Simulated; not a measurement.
# ZrN: the cost of one run

Method: DFT LDA, scalar-relativistic, plane waves, PAW.

15 further runs of the same task are left out: 15 set aside as unsound or not needed.

## Step 1: The system as given

It takes space group P6_3/mmc (No. 194, hexagonal). Conventional cell: a = 3.143 Å, b = 3.143 Å, c = 5.408 Å, α = 90.00°, β = 90.00°, γ = 120.00°. Zr (site symmetry -6m2) has 6 N at 2.26 Å as nearest neighbours. N (site symmetry -3m) has 6 Zr at 2.26 Å as nearest neighbours.

Structure file:

```xyz
4
Lattice="3.1432 0.0000 0.0000 -1.5716 2.7221 0.0000 0.0000 0.0000 5.4081" Properties=species:S:1:pos:R:3 pbc="T T T"
Zr    0.0000    1.8147    1.3520
Zr    1.5716    0.9074    4.0561
N     0.0000    0.0000    0.0000
N     0.0000    0.0000    2.7040
```

It goes back to an entry of the Materials Project, which need not be the stable form.

This cell was relaxed beforehand with the same method: volume 11.57 Å³/atom, gap on the mesh none (metal).

## Step 2: Plan of the line

The energy is mapped over the lattice constants a and c of the conventional cell.

First coordinate, lattice constant a (and b): 7 values from 2.986 to 3.300 Å. Second coordinate, lattice constant c: 7 values from 4.759 to 6.057 Å.

Nothing else is relaxed (symmetry fixes all fractional coordinates). Energies count from the relaxed crystal. Points are written as (first, second).

## Step 3: The run at (3.300 Å, 4.975 Å)

input.yaml

```yaml
crystal:
  lattice:
    - [3.3003, 0.0, 0.0]
    - [-1.65015, 2.8581436401, 0.0]
    - [0.0, 0.0, 4.9754]
  atoms:
    - { symbol: Zr, position: [0.3333333333, 0.6666666667, 0.25] }
    - { symbol: Zr, position: [0.6666666667, 0.3333333333, 0.75] }
    - { symbol: "N", position: [0.0, 0.0, 0.0] }
    - { symbol: "N", position: [0.0, 0.0, 0.5] }
basis:
  ecutwfc: 520.0
kpoints:
  mp_grid: { grid: [15, 15, 8] }
hamiltonian:
  xc: lda
  pseudopotentials: { kind: paw, paw: { folder: soft_1 } }
scf:
  occupations: { method: gaussian, width: 0.15 }
output:
  forces: true
  stress: true
  eigenvalues: true
```

Run with:

```bash
$ dft run input.yaml --threads 2 --pin off --max-ram 4096MiB --backend cpu --events-out ev --progress --plain --runs-dir out
```

What time and memory should one allow on 2 threads of Arm Neoverse N1, shared host?

About 8.6 s, with a peak of 0.4 GiB.
